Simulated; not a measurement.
# MnPt: the effect of functional

The system is MnPt.

```
Pt Mn
1.0
     2.77223    0.00000    0.00000
     0.00000    2.77223    0.00000
     0.00000    0.00000    3.58529
Pt Mn
1 1
Cartesian
  1.3861 1.3861 1.7926
  0.0000 0.0000 0.0000
```

The cell isn't the ideal one: volume scaled by 0.94.

Alike in all runs:

* Program: an electronic-structure code
* Task: single point
* Potentials or basis: all-electron LAPW, scalar-relativistic
* Cutoff: 279 eV (chosen from the basis error)
* Basis error allowed: 0.001 eV/atom
* k mesh: 9 × 9 × 7
* Occupations: fermi-dirac, width 0.05 eV
* Spin: collinear spin, ferromagnetic start
* Starting moments: [0.0, 4.0] μB

| functional | pressure (GPa) | moment (μB) |
| --- | --- | --- |
| LDA | -2.1 | 3.71 |
| PBEsol | 6.8 | 3.91 |
| r2SCAN | ? | ? |

Question: What does the run with functional r2SCAN give?

Answer: Pressure 19.1 GPa; moment 4.36 μB.

Wall time of the runs with 2 atoms in the input: PBEsol single point, 37 s; r2SCAN single point, 58 s; LDA single point, 64 s. They ran on 2 threads of Arm Neoverse V1. This isn't a like-for-like benchmark. The hosts were shared with other jobs. The program was a development build.
